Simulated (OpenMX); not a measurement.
Runs of OpenMX 3.8.5 on CsBr. It takes space group Fm-3m (No. 225, cubic). Conventional cell: a = 7.322 Å, b = 7.322 Å, c = 7.322 Å, α = 90.00°, β = 90.00°, γ = 90.00°. Cs (site symmetry m-3m) has 6 Br at 3.66 Å as nearest neighbours. Around Br (site symmetry m-3m) lie 6 Cs at 3.66 Å. The cell comes from a database or a generator and needn't be the stable form of this composition.

```tsv
task	level	potentials or basis	spin	cell	k mesh	SCF threshold	k mesh for the DOS	gap on the mesh (eV)	pressure (GPa)	moment (μB)	largest force (eV/Å)
single point	LDA	OpenMX 2013 LDA set, Cs12.0-s3p2d2, Br7.0-s3p2d2, grid cutoff 420 Ry	off	as given	5 × 5 × 5	1e-08 Ha	-	3.95	(a)	-	-
band structure	LDA	OpenMX 2013 LDA set, Cs12.0-s3p2d2, Br7.0-s3p2d2, grid cutoff 300 Ry	non-collinear, ferromagnetic start	as given	5 × 5 × 5	1e-07 Ha	-	3.95	-	0.00	-
single point	LDA	OpenMX 2013 LDA set, Cs12.0-s3p2d2, Br7.0-s3p2d2, grid cutoff 420 Ry	off	atom 2 moved by [0.0, -0.0212, -0.0212] A	5 × 5 × 5	1e-08 Ha	-	3.95	-	-	0.02
density of states	LDA-PW92	OpenMX 2013 LDA set, Cs12.0-s3p2d2, Br7.0-s3p2d2, grid cutoff 300 Ry	collinear, random start	as given	7 × 7 × 7	1e-08 Ha	9 × 9 × 9	3.95	-1.3	0.00	-
single point	LDA	OpenMX 2013 LDA set, Cs12.0-s3p2d2, Br7.0-s3p2d2, grid cutoff 420 Ry	off	atom 1 moved by [0.0, -0.0212, -0.0212] A	5 × 5 × 5	1e-08 Ha	-	3.95	-	-	0.02
```

Alike in all rows: smearing fermi-dirac 0.05 eV.

Question: Estimate the missing entries.

Answer: (a) -1.4.

Caveats: spin-orbit coupling is left out, which moves the levels of the heavy elements; the basis of atomic orbitals isn't converged, which shifts pressures, moduli and gaps; an odd mesh through Γ misses points on the zone boundary, where band edges often lie (some runs).

A k mesh can miss the band edges, and the runs leave out spin-orbit coupling on Br, Cs.

Not every run made on this cell is shown here.

Cost: 5 timed runs behind this (inputs of 2 atoms) took 2.8 to 3.6 min of wall time each (median 3.1 min), on one thread of Arm Neoverse V1 or Arm Neoverse V2. Among them: LDA single point (3 runs), 3.1 to 3.2 min each; LDA band structure, 3.6 min. Launch command of the longest: `openmx CsBr.dat -nt 1 > CsBr.std`. Each time covers all that its run computed. The hosts were shared with other jobs.
